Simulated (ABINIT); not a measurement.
The system is BaF2 (Frankdicksonite).

```
Ba F
1.0
     0.00000    3.10005    3.10005
     3.10005    0.00000    3.10005
     3.10005    3.10005    0.00000
Ba F
1 2
Direct
  0.00000 0.00000 0.00000
  0.75000 0.75000 0.75000
  0.25000 0.25000 0.25000
```

Base run:

- Program: ABINIT 10.8.3 (patched build)
- Functional: AM05
- Potentials or basis: JTH PAW PBE v2.0
- Cutoff: 626 eV
- k mesh: 8 × 8 × 8
- Occupations: fermi-dirac, width 0.05 eV
- Spin: no spin polarisation

Its results: band gap on the k mesh 6.86 eV, indirect (least direct gap 6.94 eV); pressure 0.3 GPa.

The run is repeated on the same cell with these changes: functional from AM05 to revPBE. What comes out?

Band gap on the k mesh 7.06 eV, indirect (least direct gap 7.14 eV); pressure 4.2 GPa.

revPBE binds less tightly than AM05, so the same cell stands under more pressure.

Caveats: this set's barium file shifts pressures by 1.5 GPa and gaps by 0.1 eV against other sets; the PAW data sets were made with another functional, which shifts forces and pressure a little; spin-orbit coupling is left out, which moves the levels of the heavy elements.

Wall-clock times with 3 atoms in the input: AM05 band structure, 90 s; revPBE band structure, 1.8 min. They ran on one thread of Arm Neoverse V2. Launch command: `abinit run.abi > log 2>&1`. The times give a sense of scale, and aren't a controlled comparison. The hosts were shared, so the times are rough.
